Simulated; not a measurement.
# ZnNi3C (Pm-3m): single point with PBE

Aim: the single point of ZnNi3C with PBE.

Everything below comes from runs of the program. Logs are shortened: lines on timing, memory, paths and dates and some standing lists are left out, and cuts for length are marked.

## 1. The structure

It takes space group Pm-3m (No. 221, cubic). The conventional cell has a = 3.766 Å, b = 3.766 Å, c = 3.766 Å, α = 90.00°, β = 90.00°, γ = 90.00°. Around Zn (site symmetry m-3m) lie 12 Ni at 2.66 Å. Around Ni (site symmetry 4/mmm) lie 2 C at 1.88 Å. C (site symmetry m-3m) has 6 Ni at 1.88 Å as nearest neighbours.

The cell comes from a database or a generator and needn't be the stable form of this composition.

## 2. Single point, PBE, collinear spin, ferromagnetic start

Input file input.yaml:

```yaml
crystal:
  lattice:
    - [3.766253, 0.0, 0.0]
    - [0.0, 3.766253, 0.0]
    - [0.0, 0.0, 3.766253]
  atoms:
    - { symbol: Zn, position: [0.0, 0.0, 0.0] }
    - { symbol: Ni, position: [0.5, 0.0, 0.5], spin: 2.5 }
    - { symbol: Ni, position: [0.5, 0.5, 0.0], spin: 2.5 }
    - { symbol: Ni, position: [0.0, 0.5, 0.5], spin: 2.5 }
    - { symbol: C, position: [0.5, 0.5, 0.5] }
hamiltonian:
  xc: pbe
  pseudopotentials: { kind: paw }
magnetization:
  spin_polarized: true
kpoints:
  mp_grid: { grid: [7, 7, 7] }
scf:
  occupations: { method: fermi_dirac, width: 0.05 }
output:
  forces: true
  stress: true
  eigenvalues: true
  write_density: true
  write_potential: true
  elf: true
  volumetric_format: npy
```

Potentials or basis: built-in PAW.

On the command line:

```
dft run input.yaml --threads 2 --pin off --max-ram 5120MiB --backend cpu --events-out ev --progress --plain --runs-dir out
```

What it wrote:

```text
Warning: where an SCF of this run starts from atoms to list the orders of its open shells, Ni (sites 1, 2, 3, from 0) starts with 2.00 μB on its 3d shell, in the place of the 2.50 μB that the deck gives it: its open shells can hold no more by Hund's first rule. To start from spheres of the given moment, type scf.initial_density.shell_occupations: []
Warning: RAYON_NUM_THREADS=2 ignored (pool sized by the plan → 2); use --threads N
Engine: dft, aarch64-unknown-linux-gnu
Pseudopotentials: kind: paw
Pseudopotential: Zn, paw, valence charge 12, recommended cutoff 420 eV (normal), Zn.paw
Pseudopotential: Ni, paw, valence charge 18, recommended cutoff 420 eV (normal), Ni.paw
Pseudopotential: C, paw, valence charge 4, recommended cutoff 420 eV (normal), C.paw
Functional definition: PBE
  parameter kappa = 0.804
  parameter beta = 0.06672455060314922
  exchange = pbe_x(kappa = kappa, mu = beta*pi^2/3)
  correlation = pbe_c(beta = beta)
Crystal: 5 atoms, lattice volume = 53.423 Å³
Basis set: ecut = 420 eV, 1021 PW (Γ), exchange–correlation on 54×54×54 points (8 copies of the dense FFT grid, shifted against one another)
Bands: 47, of which v1, the nominal top of the filled ones, is band 35 counted from 1 (34 counted from 0)
Symmetry: 48 space group operations
Space group: Pm-3m (ITA 221), of the structure as read, at distance tolerance 3.8e-5 Å
Magnetic group: BNS 221.92 (UNI 1594), of the structure as read, at distance tolerance 3.8e-5 Å
k-points: 20 of 343
Non-local potential: Zn, projectors of the file, l = 0: 2, l = 1: 2, l = 2: 3, l = 3: 1
Non-local potential: Ni, projectors of the file, l = 0: 3, l = 1: 2, l = 2: 3, l = 3: 1
Non-local potential: C, projectors of the file, l = 0: 2, l = 1: 2, l = 2: 1
PAW form: soft (Blöchl's): semilocal exchange-correlation on the pseudo side does not see the compensation charge
PAW one-centre angular grid: Zn, 590 points (default); XC on 64 Gauss nodes
PAW one-centre angular grid: Ni, 590 points (default); XC on 64 Gauss nodes
PAW one-centre angular grid: C, 110 points (default); XC on 64 Gauss nodes
Initial density: superposition of atomic densities (chi_scale 0.1, normalization cell, long waves kept (reshape's long-wave potential 0.01 eV rms))
Starting moments: Σ|m| = 7.5 μB on 3 of 5 sites
Initial wavefunctions: pseudopotential atomic-orbital guess
Functional: x = pbe(κ = 0.804, μ = 0.2195149727645171), c = pbe(β = 0.06672455060314922)
SCF iter   1: F=—  HF=-21086.738749 eV  |F-HF|=—  |Δ(HF+E_count)|=         —  Δρ=1.58e-1 (↑1.58e-1 ↓1.49e-1)  dr2=5.27e0  dr2_m=1.04e1  M=1.756 μB ∫|m|=1.971 μB  β_m=0.30  ethr=3.10e-3  ⟨swp⟩=6.9  Hψ=6924  notcnv=0  defer=4
Mixer restart at iter 1: flushing history
preconditioner: auto → Kerker (q_TF=auto, 2.854 Å⁻¹)  [metal: Δε(μ)=0.007 eV  Ē_g=11.069 eV  σ=0.050 eV  W_gap=0.04  n_scr=18 (ndim 8)  ℏωp=34.5 eV  f_vac=0.000  D(μ)=3.84/eV (n_scr^D=32)]
spin=Collinear: Kerker preconditioning applied to the charge; magnetization (m = ρ↑ − ρ↓) channel mixes plain (no charge-response kernel on spin).
SCF iter   2: F=—  HF=-21086.789625 eV  |F-HF|=—  |Δ(HF+E_count)|=   5.09e-2  Δρ=1.41e-1 (↑1.07e-1 ↓1.41e-1)  dr2=2.59e0  dr2_m=7.15e0  M=1.364 μB ∫|m|=1.506 μB  β_m=0.65  ethr=3.10e-3  ⟨swp⟩=2.0  Hψ=2504  notcnv=0  defer=150
SCF iter   3: F=—  HF=-21090.999129 eV  |F-HF|=—  |Δ(HF+E_count)|=    4.21e0  Δρ=7.89e-2 (↑7.89e-2 ↓2.72e-2)  dr2=2.59e0  dr2_m=4.51e-1  M=0.471 μB ∫|m|=0.546 μB  β_m=0.60  ethr=3.10e-3  ⟨swp⟩=3.4  Hψ=4104  notcnv=0  defer=155
SCF iter   4: F=—  HF=-21089.599842 eV  |F-HF|=—  |Δ(HF+E_count)|=    1.40e0  Δρ=2.47e-2 (↑1.64e-2 ↓2.47e-2)  dr2=8.32e-1  dr2_m=1.70e-2  M=0.089 μB ∫|m|=0.127 μB  β_m=0.62  ethr=3.10e-3  ⟨swp⟩=3.2  Hψ=3898  notcnv=0  defer=188
SCF iter   5: F=—  HF=-21089.432133 eV  |F-HF|=—  |Δ(HF+E_count)|=   1.68e-1  Δρ=1.01e-2 (↑1.01e-2 ↓8.17e-3)  dr2=6.88e-2  dr2_m=3.40e-3  M=0.070 μB ∫|m|=0.089 μB  β_m=0.53  ethr=1.19e-3  ⟨swp⟩=2.6  Hψ=3210  notcnv=0  defer=197
SCF iter   6: F=—  HF=-21089.418499 eV  |F-HF|=—  |Δ(HF+E_count)|=   1.36e-2  Δρ=6.57e-3 (↑6.57e-3 ↓4.60e-3)  dr2=3.46e-2  dr2_m=1.17e-3  M=0.053 μB ∫|m|=0.066 μB  β_m=0.77  ethr=9.83e-5  ⟨swp⟩=2.0  Hψ=3356  notcnv=0  defer=202
SCF iter   7: F=—  HF=-21089.441246 eV  |F-HF|=—  |Δ(HF+E_count)|=   2.27e-2  Δρ=4.64e-3 (↑3.69e-3 ↓4.64e-3)  dr2=2.19e-2  dr2_m=1.63e-4  M=0.006 μB ∫|m|=0.009 μB  β_m=0.88  ethr=4.94e-5  ⟨swp⟩=2.4  Hψ=2778  notcnv=0  defer=202
SCF iter   8: F=—  HF=-21089.441005 eV  |F-HF|=—  |Δ(HF+E_count)|=   2.41e-4  Δρ=2.79e-4 (↑2.79e-4 ↓2.17e-4)  dr2=8.45e-5  dr2_m=7.66e-6  M=0.004 μB ∫|m|=0.005 μB  β_m=0.94  ethr=3.13e-5  ⟨swp⟩=2.0  Hψ=2615  notcnv=0  defer=202
SCF iter   9: F=—  HF=-21089.440974 eV  |F-HF|=—  |Δ(HF+E_count)|=   3.10e-5  Δρ=1.33e-4 (↑1.16e-4 ↓1.33e-4)  dr2=1.85e-5  dr2_m=6.75e-7  M=0.001 μB ∫|m|=0.002 μB  β_m=0.97  ethr=1.21e-7  ⟨swp⟩=2.4  Hψ=3516  notcnv=0  defer=201
SCF iter  10: F=—  HF=-21089.440972 eV  |F-HF|=—  |Δ(HF+E_count)|=   2.21e-6  Δρ=3.09e-5 (↑3.09e-5 ↓1.59e-5)  dr2=6.71e-7  dr2_m=8.78e-8  M=0.000 μB ∫|m|=0.000 μB  β_m=0.99  ethr=2.64e-8  ⟨swp⟩=2.3  Hψ=2917  notcnv=0  defer=201
SCF iter  11: F=—  HF=-21089.440972 eV  |F-HF|=—  |Δ(HF+E_count)|=   1.07e-7  Δρ=1.28e-5 (↑1.28e-5 ↓9.07e-6)  dr2=1.69e-7  dr2_m=5.15e-9  M=0.000 μB ∫|m|=0.000 μB  β_m=0.93  ethr=9.59e-10  ⟨swp⟩=1.6  Hψ=2339  notcnv=0  defer=201
SCF iter  12: F=—  HF=-21089.440972 eV  |F-HF|=—  |Δ(HF+E_count)|=   2.84e-8  Δρ=1.83e-6 (↑1.10e-6 ↓1.83e-6)  dr2=1.97e-9  dr2_m=2.74e-10  M=0.000 μB ∫|m|=0.000 μB  β_m=0.93  ethr=2.42e-10  ⟨swp⟩=2.1  Hψ=2469  notcnv=0  defer=201
SCF iter  13: F=-21089.440972 eV  HF=-21089.440972 eV  |F-HF|=1.64e-9  |Δ(HF+E_count)|=  3.42e-10  Δρ=1.23e-6 (↑1.23e-6 ↓7.91e-7)  dr2=1.68e-9  dr2_m=3.86e-11  M=0.000 μB ∫|m|=0.000 μB  ethr=2.81e-12  ⟨swp⟩=11.6  Hψ=12845  notcnv=0
SCF 1 converged in 13 iterations: F = -21089.440972 eV  dr2 = 1.68e-9
WARN: the starting moments were not kept: the SCF closed with an absolute magnetisation of 1.8e-5 μB, where they sum to 7.5 μB in size (3 sites). That is at most 0.1 of that sum. Measured as dr2_m measures the in/out step, that magnetisation stands 2.1e-10 eV from none, at or under the dr2_threshold of 1.0e-7 eV: it is no larger than a step whose dr2_m would equal this threshold. The system may hold no moment; this SCF shows only that its start led to no more than that. To try another start: raise the starting moments (crystal.atoms[].spin, magnetization.per_species, magnetization.initial_magnetization, or on a non-collinear deck that types none of these the spinor_matrix: blocks that start its atoms; where the total moment is fixed, keep their sum and leave initial_magnetization as it is; typed ones take the place of any that the run laid by itself, positive ones on a crystal's lanthanoids without a Hubbard term where scf.initial_density.shell_occupations: [] is typed) or, if the notice of its spin-set hold's release reads "site moments contracting" or "site moments show no strong build", lengthen the hold (scf.mixing.spin_hold: { on: { confirm: 4 } }). Each may lead to a state that holds a moment. A second SCF, from the converged charge density, with the starting moments and any scf.initial_density.shell_occupations laid on it anew, would have followed, and was not run: the deck does not ask for one (magnetization.retry_lost_moments is false, the default). To let it run, set magnetization.retry_lost_moments: true and run the deck again, where that key's refused combinations let it; where memory then withholds it, that run's warning says so.
SCF converged after 13 iterations
Magnetization: 0.0000 μB (35.0000 up, 35.0000 down)
Absolute magnetization: 0.0000 μB (∫|ρ↑−ρ↓|, with the PAW one-centre terms)
Spin contamination: 0.0000 ħ² per cell (⟨S²⟩ above its minimum at these occupations)
Per-site moments (μB) at R_I (Å): [(-2.457552162428936e-7, 1.0985465023352234), (4.637304472677849e-6, 0.77678968125), (4.637304472531136e-6, 0.77678968125), (4.6373044724181155e-6, 0.77678968125), (2.2613694247970264e-6, 0.77678968125)]
Free energy (F): -21089.440972 eV
Harris-Foulkes:  -21089.440972 eV  (|F-HF|=1.64e-9)
Internal energy: -21089.409828 eV  (E = F + TS)
E sigma→0 (E₀):  -21089.425400 eV
Entropy (-TS):   -0.031144 eV (-6.229 meV/atom)
Fermi energy:    15.597074 eV
--- Per-component energies (eV) ---
  E_band       = -864.311430
  E_kinetic    = 1070.323896
  E_local      = -12893.556631  (includes V_loc(G=0)·N_el)
  E_nonlocal   = 2551.008208
  E_hartree    = 5416.901395
  E_xc         = -440.724867
  E_vxc        = -441.106462  (∫ρ·V_xc dr)
  E_paw        = -6819.011196  (= ΣΔE_a)
  E_vpaw       = -1984.789706  (= ΣTr[D̂ρ^β])
  E_aug_tail   = 0.001267  (compensation charges beyond the density's cutoff)
  E_ewald      = -9974.351901
  E_smearing   = -0.031144  (= −TS)
  E_closure    = -0.000000  (closes the sum)
  Σ components = -21089.440972   (vs F -21089.440972, Δ=0.00e0)
--- Forces (eV/Å), atoms counted from 1 ---
  atom   1  Zn    -0.00000000     0.00000000     0.00000000
  atom   2  Ni     0.00000000    -0.00000000     0.00000000
  atom   3  Ni     0.00000000     0.00000000    -0.00000000
  atom   4  Ni     0.00000000    -0.00000000     0.00000000
  atom   5  C      0.00000000    -0.00000000     0.00000000
  max |Σ_I F_I| component: 3.40e-28 eV/Å
--- Stress (GPa, compression-positive) ---
        0.816278       0.000000       0.000000
        0.000000       0.816278       0.000000
        0.000000       0.000000       0.816278
  P = ⅓ Tr σ = 0.8163 GPa (8.163 kbar)
--- Band table (eV; the first three rows and the last of 40) ---
  k-point 0 ↑: bands = ["-87.7523", "-87.7382", "-87.7382", "-48.6110", "-48.6110", "-48.6110", "-47.9272", "-47.9272", "-47.9272", "-47.9190", "-47.9190", "-47.9190", "1.7601", "8.3674", "8.4485", "8.4485", "8.6287", "8.6287", "8.6287", "12.0353", "12.0353", "12.0353", "12.2641", "12.2641", "12.2641", "12.9698", "12.9698", "13.8772", "13.8772", "14.3566", "14.3566", "14.3566", "14.8360", "14.8360", "14.8360", "15.1352", "18.2778", "20.1789", "20.1789", "20.1789", "21.5816", "21.5816", "27.6561", "27.6561", "27.6561", "27.7419", "30.8612"]
  k-point 1 ↑: bands = ["-87.7516", "-87.7388", "-87.7382", "-48.6108", "-48.6108", "-48.6106", "-47.9277", "-47.9269", "-47.9269", "-47.9195", "-47.9195", "-47.9191", "1.8953", "8.3743", "8.4680", "8.5384", "8.6236", "8.6236", "8.6372", "11.2727", "11.7432", "11.7432", "12.2740", "12.4857", "12.4857", "12.8928", "13.0621", "13.8761", "14.0766", "14.3232", "14.3232", "14.3315", "14.8361", "14.9794", "14.9794", "15.0642", "18.3450", "19.5605", "20.3263", "20.3263", "21.6689", "22.7877", "26.6159", "26.8987", "26.8987", "28.2788", "30.9590"]
  k-point 2 ↑: bands = ["-87.7500", "-87.7405", "-87.7382", "-48.6104", "-48.6104", "-48.6096", "-47.9289", "-47.9260", "-47.9260", "-47.9208", "-47.9208", "-47.9193", "2.2405", "8.1565", "8.5117", "8.6113", "8.6113", "8.6562", "8.8008", "10.4389", "11.4356", "11.4356", "12.2971", "12.4344", "12.6239", "12.6239", "13.3140", "13.8700", "14.0068", "14.2311", "14.2311", "14.2737", "14.8365", "14.8650", "15.3671", "15.3671", "18.5097", "19.0798", "20.6074", "20.6074", "21.9597", "24.8866", "24.9157", "25.8971", "25.8971", "29.5674", "31.0077"]
  k-point 19 ↓: bands = ["-87.7433", "-87.7427", "-87.7427", "-48.6744", "-48.5757", "-48.5757", "-47.9535", "-47.9531", "-47.9531", "-47.8958", "-47.8958", "-47.8955", "4.2051", "7.9594", "7.9594", "8.0675", "8.8064", "8.8064", "9.1601", "9.2206", "9.2206", "10.7237", "13.0397", "13.3049", "13.3049", "13.4270", "13.4270", "13.5105", "13.8296", "13.8296", "14.0168", "14.6285", "14.6285", "14.9130", "15.2501", "15.2501", "17.2191", "17.2191", "17.4068", "18.6356", "25.3607", "25.7587", "25.7587", "29.4289", "32.7324", "32.7324", "32.7604"]
```

Wall time 5.6 s (2 threads of Arm Neoverse V2, shared host); peak memory 0.43 GiB.

What came out:

* Free energy: -21089.4410 eV
* Pressure: 0.8 GPa
* Band gap on the k mesh: none (metal or under the smearing width)
* Net moment: 0.00 μB per cell
* Absolute moment: 0.00 μB per cell

Levels at points of the mesh, in eV from the Fermi level:
Spin up:
| k point | band 31 | band 32 | band 33 | band 34 | band 35 | band 36 | band 37 | band 38 | band 39 | band 40 |
| --- | --- | --- | --- | --- | --- | --- | --- | --- | --- | --- |
| (0.00, 0.00, 0.00) | -1.24 | -1.24 | -0.76 | -0.76 | -0.76 | -0.46 | 2.68 | 4.58 | 4.58 | 4.58 |
Spin down:
```tsv
k point	band 32	band 33	band 34	band 35	band 36	band 37	band 38	band 39
(0.00, 0.00, 0.00)	-1.24	-0.76	-0.76	-0.76	-0.46	2.68	4.58	4.58
```

Caveat: the starting moments collapsed, and a magnetic state may lie lower; the starting moments weren't kept.
